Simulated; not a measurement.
The cell is COD entry 1523503, as deposited and not checked against the literature; nothing was relaxed.

An input for ZrOs: DFT, r2SCAN, all-electron LAPW, scalar-relativistic.

```yaml
crystal:
  lattice:
    - [3.263, 0.0, 0.0]
    - [0.0, 3.263, 0.0]
    - [0.0, 0.0, 3.263]
  atoms:
    - { symbol: Zr, position: [0.5, 0.5, 0.5] }
    - { symbol: Os, position: [0.0, 0.0, 0.0] }
kpoints:
  mp_grid: { grid: [13, 13, 13] }
  band_path:
    path:
      - [0.0, 0.0, 0.0]
      - [0.0, 0.5, 0.0]
      - [0.5, 0.5, 0.0]
      - [0.0, 0.0, 0.0]
      - [0.5, 0.5, 0.5]
      - [0.0, 0.5, 0.0]
      - [0.5, 0.5, 0.5]
      - [0.5, 0.5, 0.0]
    npoints: 5
scf:
  occupations: { method: fermi_dirac, width: 0.03 }
hamiltonian:
  xc: r2scan
  pseudopotentials: { kind: all_electron, lapw: { basis_error: 0.00025 } }
output:
  forces: true
  stress: true
  eigenvalues: true
```

Set-up and iterations as logged by the program (the results part is left out, to be predicted):

```
LAPW: plane waves up to 8.440 Å⁻¹, error target 2.5e-4 eV per atom; small_component_spin mean_spin; Zr in spheres of 1.359 Å, 30 of its electrons in bands, Dirac shells []; Os in spheres of 1.467 Å, 40 of its electrons in bands, Dirac shells []
Engine: dft
Pseudopotentials: kind: all_electron
Pseudopotential: Zr, LAPW, valence charge 30, Koelling and Harmon's equation, gaussian nucleus
Pseudopotential: Os, LAPW, valence charge 40, Koelling and Harmon's equation, gaussian nucleus
Functional definition: r2SCAN
  parameter k0 = 0.174
  parameter k1 = 0.065
  parameter a1 = 4.9479
  exchange = r2scan_x(k0 = k0, k1 = k1, a1 = a1)
  correlation = r2scan_c
Crystal: 2 atoms, lattice volume = 34.742 Å³
Basis set: ecut = 271.41725823327135 eV, 365 PW (Γ), exchange–correlation at level 3
Bands: 42, of which v1, the nominal top of the filled ones, is band 35 counted from 1 (34 counted from 0)
Symmetry: 48 space group operations
Space group: Pm-3m (ITA 221), of the structure as read, at distance tolerance 3.3e-5 Å
k-points: 84 of 2197
Non-local potential: Zr, projectors of the file, none
Non-local potential: Os, projectors of the file, none
Initial density: superposition of atomic densities (chi_scale 0.1, normalization cell, long waves kept (reshape's long-wave potential 0.00 eV rms))
Initial wavefunctions: plane waves of lowest kinetic energy (no species holds an atomic orbital)
Functional: x = r2scan, c = r2scan; τ floored in thin density (d = 2e-4 eV/Å³)
iter 1 solved again at ethr=1.02e-3 eV; its pass at ethr=1.00e-1 eV (dr2=7.17e-1 eV) is discarded
SCF iter   1: F=—  HF=-567422.739841 eV  |F-HF|=—  |Δ(HF+E_count)|=         —  Δρ=3.47e-2  dr2=7.17e-1  dr2_τ=3.68e-1  ethr=1.02e-3  ⟨swp⟩=2.2  Hψ=21534  notcnv=0
SCF iter   2: F=—  HF=-567422.613499 eV  |F-HF|=—  |Δ(HF+E_count)|=   1.26e-1  Δρ=1.67e-2  dr2=1.20e-1  dr2_τ=1.97e-1  ethr=1.02e-3  ⟨swp⟩=2.0  Hψ=11151  notcnv=0
SCF iter   3: F=—  HF=-567422.689280 eV  |F-HF|=—  |Δ(HF+E_count)|=   7.58e-2  Δρ=1.74e-2  dr2=2.21e-1  dr2_τ=1.79e-1  ethr=1.71e-4  ⟨swp⟩=2.0  Hψ=11074  notcnv=0
SCF iter   4: F=—  HF=-567422.669225 eV  |F-HF|=—  |Δ(HF+E_count)|=   2.01e-2  Δρ=5.81e-3  dr2=1.38e-2  dr2_τ=1.03e-1  ethr=1.71e-4  ⟨swp⟩=2.0  Hψ=10385  notcnv=0
SCF iter   5: F=—  HF=-567422.678022 eV  |F-HF|=—  |Δ(HF+E_count)|=         —  Δρ=2.19e-3  dr2=2.59e-3  dr2_τ=7.60e-2  ethr=1.97e-5  ⟨swp⟩=2.0  Hψ=10700  notcnv=0
the basis was enlarged: its passes take 10.5 MiB over the memory plan, 1 of 1 planned eigensolver slots
iter 6 solved again at ethr=3.25e-7 eV; its pass at ethr=3.70e-6 eV (dr2=2.27e-4 eV) is discarded
SCF iter   6: F=—  HF=-567422.677535 eV  |F-HF|=—  |Δ(HF+E_count)|=   4.87e-4  Δρ=7.64e-4  dr2=2.27e-4  dr2_τ=1.02e-3  ethr=3.25e-7  ⟨swp⟩=2.0  Hψ=17819  notcnv=0
SCF iter   7: F=—  HF=-567422.677619 eV  |F-HF|=—  |Δ(HF+E_count)|=   8.41e-5  Δρ=3.52e-4  dr2=5.88e-5  dr2_τ=2.84e-4  ethr=3.24e-7  ⟨swp⟩=2.0  Hψ=10553  notcnv=0
SCF iter   8: F=—  HF=-567422.677615 eV  |F-HF|=—  |Δ(HF+E_count)|=   3.60e-6  Δρ=1.28e-4  dr2=6.59e-6  dr2_τ=4.76e-6  ethr=8.40e-8  ⟨swp⟩=2.0  Hψ=10553  notcnv=0
SCF iter   9: F=—  HF=-567422.677616 eV  |F-HF|=—  |Δ(HF+E_count)|=   6.49e-7  Δρ=1.88e-5  dr2=1.18e-7  dr2_τ=5.99e-8  ethr=9.42e-9  ⟨swp⟩=3.0  Hψ=10662  notcnv=0
SCF iter  10: F=-567422.677616 eV  HF=-567422.677616 eV  |F-HF|=2.77e-8  |Δ(HF+E_count)|=   1.32e-7  Δρ=8.29e-6  dr2=2.86e-8  dr2_τ=3.77e-8  ethr=1.69e-10  ⟨swp⟩=3.0  Hψ=10894  notcnv=0
```

(1) What pressure will this run report?

(2) Is there a band gap?

Answers

(1) 2.12 GPa (positive in compression).

(2) none: bands cross the Fermi level, a metal.

Time and hardware: the run behind this (2 atoms in its input) took 59 s (wall time) on one thread (processor not recorded). The program was a development build.
